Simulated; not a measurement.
# HBr (P1): reference runs

How does HBr come out in PBE? The cell is run as given and disturbed.

All numbers are computed with an electronic-structure code; they aren't measurements. Logs are shortened: lines on timing, memory, paths and dates and some standing lists are left out, and cuts for length are marked.

### Step 1. Starting point

The typed cell holds 2 atoms: a = 3.354 Å, b = 4.373 Å, c = 4.573 Å, α = 81.92°, β = 68.49°, γ = 67.45°.

The cell comes from a database or a generator and needn't be the stable form of this composition.

### Step 2. Single point, PBE

The input, input.yaml:

```yaml
crystal:
  lattice:
    - [3.353776, 0.0, 0.0]
    - [1.676888, 4.038815, 0.0]
    - [1.676888, 0.0, 4.2544]
  atoms:
    - { symbol: Br, position: [0.509766, 0.997276, 0.988746] }
    - { symbol: H, position: [0.01527, 0.001257, 0.996529] }
hamiltonian:
  xc: pbe
  pseudopotentials: { kind: paw }
kpoints:
  mp_grid: { grid: [9, 7, 6] }
scf:
  occupations: { method: fermi_dirac, width: 0.05 }
output:
  forces: true
  stress: true
  eigenvalues: true
  write_density: true
  write_potential: true
  elf: true
  volumetric_format: npy
```

Potentials or basis: built-in PAW.

On the command line:

```sh
> dft run input.yaml --threads 2 --pin off --max-ram 5120MiB --backend cpu --events-out ev --progress --plain --runs-dir out
```

The log of the run:

```text
Warning: RAYON_NUM_THREADS=2 ignored (pool sized by the plan → 2); use --threads N
Engine: dft, aarch64-unknown-linux-gnu
Pseudopotentials: kind: paw
Pseudopotential: Br, paw, valence charge 7, recommended cutoff 420 eV (normal), Br.paw
Pseudopotential: H, paw, valence charge 1, recommended cutoff 420 eV (normal), H.paw
Functional definition: PBE
  parameter kappa = 0.804
  parameter beta = 0.06672455060314922
  exchange = pbe_x(kappa = kappa, mu = beta*pi^2/3)
  correlation = pbe_c(beta = beta)
Crystal: 2 atoms, lattice volume = 57.627 Å³
Basis set: ecut = 420 eV, 1139 PW (Γ), exchange–correlation on 48×60×64 points (8 copies of the dense FFT grid, shifted against one another)
Bands: 8, of which v1, the nominal top of the filled ones, is band 4 counted from 1 (3 counted from 0)
Symmetry: 1 space group operations
Space group: P1 (ITA 1), of the structure as read, at distance tolerance 3.9e-5 Å
k-points: 190 of 378 (time reversal used)
Non-local potential: Br, projectors of the file, l = 0: 2, l = 1: 2, l = 2: 2
Non-local potential: H, projectors of the file, l = 0: 2, l = 1: 1
PAW form: soft (Blöchl's): semilocal exchange-correlation on the pseudo side does not see the compensation charge
PAW one-centre angular grid: Br, 110 points (default); XC on 64 Gauss nodes
PAW one-centre angular grid: H, 110 points (default); XC on 64 Gauss nodes
Initial density: superposition of atomic densities (neutral atoms: chi_scale 0, normalization atom), corrected by the library's trained network
Initial wavefunctions: pseudopotential atomic-orbital guess
Functional: x = pbe(κ = 0.804, μ = 0.2195149727645171), c = pbe(β = 0.06672455060314922)
SCF iter   1: F=—  HF=-2798.943335 eV  |F-HF|=—  |Δ(HF+E_count)|=         —  Δρ=4.73e-3  dr2=9.27e-3  ethr=1.77e-3  ⟨swp⟩=8.3  Hψ=14030  notcnv=0
preconditioner: auto → none  [insulator: Δε(μ)=1.652 eV  Ē_g=13.685 eV  σ=0.050 eV  W_gap=1.00  n_scr=4 (ndim 8)  ℏωp=13.8 eV  f_vac=0.190  D(μ)=0.00/eV (n_scr^D=0)  ε∞_Penn≈2.0]
SCF iter   2: F=—  HF=-2798.941590 eV  |F-HF|=—  |Δ(HF+E_count)|=   1.74e-3  Δρ=1.66e-3  dr2=8.53e-4  ethr=1.16e-4  ⟨swp⟩=2.1  Hψ=3894  notcnv=0
SCF iter   3: F=—  HF=-2798.941532 eV  |F-HF|=—  |Δ(HF+E_count)|=   5.78e-5  Δρ=4.02e-4  dr2=5.26e-5  ethr=1.07e-5  ⟨swp⟩=1.6  Hψ=1742  notcnv=0
SCF iter   4: F=—  HF=-2798.941541 eV  |F-HF|=—  |Δ(HF+E_count)|=   9.25e-6  Δρ=4.72e-5  dr2=4.21e-7  ethr=6.58e-7  ⟨swp⟩=2.4  Hψ=2110  notcnv=0
iter 5 did not close the SCF: its close was put off for the readings that it lacked (scf_convergence_deferred on its scf_iter line)
SCF iter   5: F=-2798.941542 eV  HF=-2798.941542 eV  |F-HF|=4.68e-8  |Δ(HF+E_count)|=   8.72e-7  Δρ=1.02e-5  dr2=1.95e-8  ethr=5.27e-9  ⟨swp⟩=2.6  Hψ=2387  notcnv=0
SCF iter   6: F=-2798.941542 eV  HF=-2798.941542 eV  |F-HF|=4.84e-10  |Δ(HF+E_count)|=   5.07e-8  Δρ=1.12e-6  dr2=8.74e-10  ethr=2.44e-10  ⟨swp⟩=7.3  Hψ=9856  notcnv=0
SCF 1 converged in 6 iterations: F = -2798.941542 eV  dr2 = 8.74e-10
SCF converged after 6 iterations
Free energy (F): -2798.941542 eV
Harris-Foulkes:  -2798.941542 eV  (|F-HF|=4.84e-10)
Internal energy: -2798.941542 eV  (E = F + TS)
E sigma→0 (E₀):  -2798.941542 eV
Entropy (-TS):   -0.000000 eV (-0.000 meV/atom)
Fermi energy:    -1.427053 eV
--- Per-component energies (eV) ---
  E_band       = -55.337749
  E_kinetic    = 144.841421
  E_local      = -345.215024  (includes V_loc(G=0)·N_el)
  E_nonlocal   = 71.580808
  E_hartree    = 99.593135
  E_xc         = -272.356215
  E_vxc        = -113.679398  (∫ρ·V_xc dr)
  E_paw        = -2247.012006  (= ΣΔE_a)
  E_vpaw       = -12.050831  (= ΣTr[D̂ρ^β])
  E_aug_tail   = -0.000916  (compensation charges beyond the density's cutoff)
  E_ewald      = -250.372746
  E_smearing   = -0.000000  (= −TS)
  E_closure    = 0.000000  (closes the sum)
  Σ components = -2798.941542   (vs F -2798.941542, Δ=0.00e0)
--- Forces (eV/Å), atoms counted from 1 ---
  atom   1  Br    -0.67076021    -0.05345532    -0.10938279
  atom   2  H      0.67076519     0.05345893     0.10938941
  max |Σ_I F_I| component: 6.61e-6 eV/Å
--- Stress (GPa, compression-positive) ---
        0.624348       0.030579       0.062512
        0.030579       0.193702       0.004968
        0.062512       0.004968       0.061171
  P = ⅓ Tr σ = 0.2931 GPa (2.931 kbar)
--- Band table (eV; the first three rows and the last of 190) ---
  k-point 0: bands = ["-16.3376", "-2.7490", "-2.5840", "-2.5630", "-0.5393", "3.6893", "7.2283", "12.2464"]
  k-point 1: bands = ["-16.3260", "-2.9863", "-2.5880", "-2.5523", "-0.5529", "4.1799", "7.4089", "11.1619"]
  k-point 2: bands = ["-16.3026", "-3.4003", "-2.6051", "-2.5181", "-0.5797", "5.2516", "7.4888", "10.2064"]
  k-point 189: bands = ["-15.0714", "-9.0762", "-2.4258", "-2.3967", "6.0188", "6.5792", "8.2755", "9.0043"]
```

rho_z.tsv:

```text
# z_ang	rho[e/angstrom^3]
# format = dft-planar-average/11
# lattice	3.353776000	0.000000000	0.000000000
# lattice	1.676888000	4.038815000	0.000000000
# lattice	1.676888000	0.000000000	4.254400000
# sites	2
# site	35	5.039977436	4.027813268	4.206520982
# site	1	1.724387529	0.005076790	4.239632978
0.000000	3.551367e-1
0.142905	3.489059e-1
0.285809	3.324303e-1
0.428714	3.037414e-1
0.571619	2.604226e-1
0.714523	2.070760e-1
[... 24 lines left out ...]
4.287141	3.385515e-1
4.430045	3.506986e-1
```

v_z.tsv:

```text
# z_ang	v_es[eV]	v_tot[eV]
# format = dft-planar-average/11
# xc	pbe
# density_cutoff_ev	1680
# datasets	Br=:simpson_from_first_knot:soft	H=:simpson_from_first_knot:soft
# lattice	3.353776000	0.000000000	0.000000000
# lattice	1.676888000	4.038815000	0.000000000
# lattice	1.676888000	0.000000000	4.254400000
# sites	2
# site	35	5.039977436	4.027813268	4.206520982
# site	1	1.724387529	0.005076790	4.239632978
0.000000	-1.012661e1	-2.128783e1
0.142905	-9.202656e0	-2.004247e1
0.285809	-7.303745e0	-1.751092e1
0.428714	-4.831930e0	-1.423045e1
0.571619	-2.226298e0	-1.083949e1
0.714523	2.493255e-1	-7.637329e0
[... 24 lines left out ...]
4.287141	-8.445746e0	-1.908143e1
4.430045	-9.817952e0	-2.090452e1
```

It took 6.2 s on 2 threads of Arm Neoverse V1, shared host; peak memory 0.41 GiB.

What came out:

```
Free energy            : -2798.9415 eV
Pressure               : 0.3 GPa
Largest force          : 0.682 eV/Å
Band gap on the k mesh : 1.55 eV, indirect (least direct gap 1.91 eV)
```

Forces in eV/Å, atoms in the order of the input:
```
Br  -0.671 -0.053 -0.109
H    0.671  0.053  0.109
```

Levels at points of the mesh, in eV from the valence-band top:
```tsv
k point	band 2	band 3	band 4	band 5	band 6	band 7
(0.00, 0.00, 0.00)	-0.52	-0.35	-0.33	1.69	5.92	9.46
(0.00, 0.00, -0.50)	-1.35	-0.38	-0.27	1.64	8.30	9.29
```

Caveat: odd divisions of the mesh miss points on the zone boundary, where band edges often lie, so the gap on the mesh can be too wide. A k mesh can miss the band edges.

### Step 3. Single point, PBE (atoms moved at random, drawn with an rms of 0.05 Å)

input.yaml, as its differences from that of step 2:

```diff
@@ -6,4 +6,4 @@
   atoms:
-    - { symbol: Br, position: [0.509766, 0.997276, 0.988746] }
-    - { symbol: H, position: [0.01527, 0.001257, 0.996529] }
+    - { symbol: Br, position: [0.511313, 0.996384, 0.985935] }
+    - { symbol: H, position: [0.012983, -0.004643, 0.993877] }
 hamiltonian:
```

Potentials or basis: built-in PAW.

On the command line:

```sh
> dft run input.yaml --threads 2 --pin off --max-ram 5120MiB --backend cpu --events-out ev --progress --plain --runs-dir out
```

The log of the run:

```text
Warning: RAYON_NUM_THREADS=2 ignored (pool sized by the plan → 2); use --threads N
Engine: dft, aarch64-unknown-linux-gnu
Pseudopotentials: kind: paw
Pseudopotential: Br, paw, valence charge 7, recommended cutoff 420 eV (normal), Br.paw
Pseudopotential: H, paw, valence charge 1, recommended cutoff 420 eV (normal), H.paw
Functional definition: PBE
  parameter kappa = 0.804
  parameter beta = 0.06672455060314922
  exchange = pbe_x(kappa = kappa, mu = beta*pi^2/3)
  correlation = pbe_c(beta = beta)
Crystal: 2 atoms, lattice volume = 57.627 Å³
Basis set: ecut = 420 eV, 1139 PW (Γ), exchange–correlation on 48×60×64 points (8 copies of the dense FFT grid, shifted against one another)
Bands: 8, of which v1, the nominal top of the filled ones, is band 4 counted from 1 (3 counted from 0)
Symmetry: 1 space group operations
Space group: P1 (ITA 1), of the structure as read, at distance tolerance 3.9e-5 Å
k-points: 190 of 378 (time reversal used)
Non-local potential: Br, projectors of the file, l = 0: 2, l = 1: 2, l = 2: 2
Non-local potential: H, projectors of the file, l = 0: 2, l = 1: 1
PAW form: soft (Blöchl's): semilocal exchange-correlation on the pseudo side does not see the compensation charge
PAW one-centre angular grid: Br, 110 points (default); XC on 64 Gauss nodes
PAW one-centre angular grid: H, 110 points (default); XC on 64 Gauss nodes
Initial density: superposition of atomic densities (neutral atoms: chi_scale 0, normalization atom), corrected by the library's trained network
Initial wavefunctions: pseudopotential atomic-orbital guess
Functional: x = pbe(κ = 0.804, μ = 0.2195149727645171), c = pbe(β = 0.06672455060314922)
SCF iter   1: F=—  HF=-2798.932835 eV  |F-HF|=—  |Δ(HF+E_count)|=         —  Δρ=5.01e-3  dr2=1.03e-2  ethr=1.77e-3  ⟨swp⟩=8.4  Hψ=14035  notcnv=0
preconditioner: auto → none  [insulator: Δε(μ)=1.597 eV  Ē_g=13.679 eV  σ=0.050 eV  W_gap=1.00  n_scr=4 (ndim 8)  ℏωp=13.8 eV  f_vac=0.190  D(μ)=0.00/eV (n_scr^D=0)  ε∞_Penn≈2.0]
SCF iter   2: F=—  HF=-2798.930752 eV  |F-HF|=—  |Δ(HF+E_count)|=   2.08e-3  Δρ=1.76e-3  dr2=9.55e-4  ethr=1.29e-4  ⟨swp⟩=2.1  Hψ=3874  notcnv=0
SCF iter   3: F=—  HF=-2798.930656 eV  |F-HF|=—  |Δ(HF+E_count)|=   9.62e-5  Δρ=4.07e-4  dr2=5.42e-5  ethr=1.19e-5  ⟨swp⟩=1.6  Hψ=1748  notcnv=0
SCF iter   4: F=—  HF=-2798.930664 eV  |F-HF|=—  |Δ(HF+E_count)|=   7.93e-6  Δρ=4.66e-5  dr2=4.05e-7  ethr=6.77e-7  ⟨swp⟩=2.4  Hψ=2121  notcnv=0
iter 5 did not close the SCF: its close was put off for the readings that it lacked (scf_convergence_deferred on its scf_iter line)
SCF iter   5: F=-2798.930665 eV  HF=-2798.930665 eV  |F-HF|=5.35e-8  |Δ(HF+E_count)|=   9.10e-7  Δρ=1.05e-5  dr2=2.01e-8  ethr=5.07e-9  ⟨swp⟩=2.6  Hψ=2388  notcnv=0
SCF iter   6: F=-2798.930665 eV  HF=-2798.930665 eV  |F-HF|=4.04e-10  |Δ(HF+E_count)|=   5.80e-8  Δρ=1.04e-6  dr2=7.26e-10  ethr=2.52e-10  ⟨swp⟩=7.2  Hψ=9876  notcnv=0
SCF 1 converged in 6 iterations: F = -2798.930665 eV  dr2 = 7.26e-10
SCF converged after 6 iterations
Free energy (F): -2798.930665 eV
Harris-Foulkes:  -2798.930665 eV  (|F-HF|=4.04e-10)
Internal energy: -2798.930665 eV  (E = F + TS)
E sigma→0 (E₀):  -2798.930665 eV
Entropy (-TS):   -0.000000 eV (-0.000 meV/atom)
Fermi energy:    -1.457395 eV
--- Per-component energies (eV) ---
  E_band       = -55.313197
  E_kinetic    = 144.804454
  E_local      = -345.078246  (includes V_loc(G=0)·N_el)
  E_nonlocal   = 71.560376
  E_hartree    = 99.555137
  E_xc         = -272.349224
  E_vxc        = -113.669900  (∫ρ·V_xc dr)
  E_paw        = -2247.000658  (= ΣΔE_a)
  E_vpaw       = -12.039096  (= ΣTr[D̂ρ^β])
  E_aug_tail   = -0.000910  (compensation charges beyond the density's cutoff)
  E_ewald      = -250.421593
  E_smearing   = -0.000000  (= −TS)
  E_closure    = 0.000000  (closes the sum)
  Σ components = -2798.930665   (vs F -2798.930665, Δ=0.00e0)
--- Forces (eV/Å), atoms counted from 1 ---
  atom   1  Br    -0.32237844     0.01437704    -0.11632320
  atom   2  H      0.32238009    -0.01437857     0.11633101
  max |Σ_I F_I| component: 7.81e-6 eV/Å
--- Stress (GPa, compression-positive) ---
        0.436959      -0.003795       0.030643
       -0.003795       0.191582      -0.001356
        0.030643      -0.001356       0.061901
  P = ⅓ Tr σ = 0.2301 GPa (2.301 kbar)
--- Band table (eV; the first three rows and the last of 190) ---
  k-point 0: bands = ["-16.3341", "-2.7458", "-2.5711", "-2.5307", "-0.6031", "3.6897", "7.2287", "12.2465"]
  k-point 1: bands = ["-16.3225", "-2.9846", "-2.5532", "-2.5405", "-0.6167", "4.1805", "7.4093", "11.1623"]
  k-point 2: bands = ["-16.2991", "-3.3993", "-2.5597", "-2.5165", "-0.6433", "5.2524", "7.4894", "10.2068"]
  k-point 189: bands = ["-15.0636", "-9.0841", "-2.4236", "-2.3955", "6.0264", "6.5692", "8.2778", "9.0055"]
```

rho_z.tsv:

```text
# z_ang	rho[e/angstrom^3]
# format = dft-planar-average/11
# lattice	3.353776000	0.000000000	0.000000000
# lattice	1.676888000	4.038815000	0.000000000
# lattice	1.676888000	0.000000000	4.254400000
# sites	2
# site	35	5.038956211	4.024210645	4.194561864
# site	1	1.702376698	-0.018752218	4.228350309
0.000000	3.549406e-1
0.142905	3.478345e-1
0.285809	3.304616e-1
0.428714	3.004986e-1
0.571619	2.559648e-1
0.714523	2.021595e-1
[... 24 lines left out ...]
4.287141	3.397889e-1
4.430045	3.513488e-1
```

v_z.tsv:

```text
# z_ang	v_es[eV]	v_tot[eV]
# format = dft-planar-average/11
# xc	pbe
# density_cutoff_ev	1680
# datasets	Br=:simpson_from_first_knot:soft	H=:simpson_from_first_knot:soft
# lattice	3.353776000	0.000000000	0.000000000
# lattice	1.676888000	4.038815000	0.000000000
# lattice	1.676888000	0.000000000	4.254400000
# sites	2
# site	35	5.038956211	4.024210645	4.194561864
# site	1	1.702376698	-0.018752218	4.228350309
0.000000	-1.009517e1	-2.124425e1
0.142905	-9.071037e0	-1.986736e1
0.285809	-7.102484e0	-1.724353e1
0.428714	-4.601709e0	-1.392909e1
0.571619	-1.995353e0	-1.054387e1
0.714523	4.488470e-1	-7.375818e0
[... 24 lines left out ...]
4.287141	-8.602131e0	-1.929241e1
4.430045	-9.894027e0	-2.100523e1
```

Run time: 6.2 s. Hardware: 2 threads of Arm Neoverse V1, shared host; peak memory 0.41 GiB.

Results:

```yaml
Free_energy: -2798.9307 eV
Pressure: 0.2 GPa
Largest_force: 0.343 eV/Å
Band_gap_on_the_k_mesh: 1.49 eV, indirect (least direct gap 1.84 eV)
```

Forces on the atoms (eV/Å):
```
Br  -0.322  0.014 -0.116
H    0.322 -0.014  0.116
```

Stress tensor (GPa, compression positive):
```
0.44 0.00 0.03
0.00 0.19 0.00
0.03 0.00 0.06
```

Caveat: odd divisions of the mesh miss points on the zone boundary, where band edges often lie, so the gap on the mesh can be too wide. A k mesh can miss the band edges.
